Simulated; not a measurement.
Run this with the program, Python API and show what comes out.

`run_elastic.py`
```python
"""Elastic constants of TlSe."""

import warnings

import dft as az
import numpy as np

warnings.simplefilter("ignore", az.DeckWarning)

cell = (
    az.Lattice.of([3.75265, 0.0, 0.0], [0.0, 3.75265, 0.0], [0.0, 0.0, 3.75265])
    .atom("Tl", [0.5, 0.5, 0.5])
    .atom("Se", [0.0, 0.0, 0.0])
)

setup = cell.calculation()
setup = setup.functional(az.Functional.PBESOL, dispersion="d3bj")
setup = setup.occupations("Methfessel-Paxton", width=0.1)
setup = setup.pseudopotentials("paw")
setup = setup.kpoints(12, 12, 12)
result = setup.elastic("relaxed-ion").run(threads=1)
elastic = result.elastic

print("C_ij (GPa), Voigt order xx yy zz yz xz xy")
for row in elastic.c_gpa:
    print(" ".join(f"{value:8.1f}" for value in row))
print("smallest eigenvalue of C:", round(elastic.stability.min_eigenvalue_gpa, 1), "GPa; stable:", elastic.stability.stable)
# averaged moduli need a positive definite tensor
if elastic.stability.min_eigenvalue_gpa > 0:
    m = elastic.moduli
    anisotropy = 5 * m.g_voigt_gpa / m.g_reuss_gpa + m.k_voigt_gpa / m.k_reuss_gpa - 6
    print(f"Voigt K {m.k_voigt_gpa:.1f} G {m.g_voigt_gpa:.1f}; Reuss K {m.k_reuss_gpa:.1f} G {m.g_reuss_gpa:.1f}; universal anisotropy index {anisotropy:.3f}")
```

```console
$ python run_elastic.py
C_ij (GPa), Voigt order xx yy zz yz xz xy
    17.7     29.6     29.6     -0.0     -0.0     -0.0
    29.6     17.7     29.6     -0.0     -0.0     -0.0
    29.6     29.6     17.7     -0.0     -0.0     -0.0
     0.0     -0.0      0.0     -8.3     -0.0     -0.0
    -0.0     -0.0      0.0      0.0     -8.3     -0.0
     0.0     -0.0     -0.0     -0.0     -0.0     -8.3
smallest eigenvalue of C: -11.9 GPa; stable: False
```

Reading the output:
- The cell isn't relaxed first, so the values belong to this volume.
- Dispersion corrections can be off by several per cent in the lattices of metals, and by several GPa in the pressure at a fixed cell.
- Spin-orbit coupling, which matters for elements this heavy, is left out.
- At these settings the cell as given stands under about -6 GPa, so it isn't at this functional's equilibrium volume.
- This cell is a computed structure, which may not be the phase found in nature.
- Shear constants of a metal converge slowly with the k-point mesh and can be wrong in sign on a coarse one; the constants belong to the cell that was strained.
- Processor time in the engine: 91 s on 1 thread of Intel(R) Xeon(R) Processor @ 2.30GHz, on a shared host, peak memory 0.8 GiB.

(A comment or docstring line of the script was reworded after the run, the code is as it ran.)
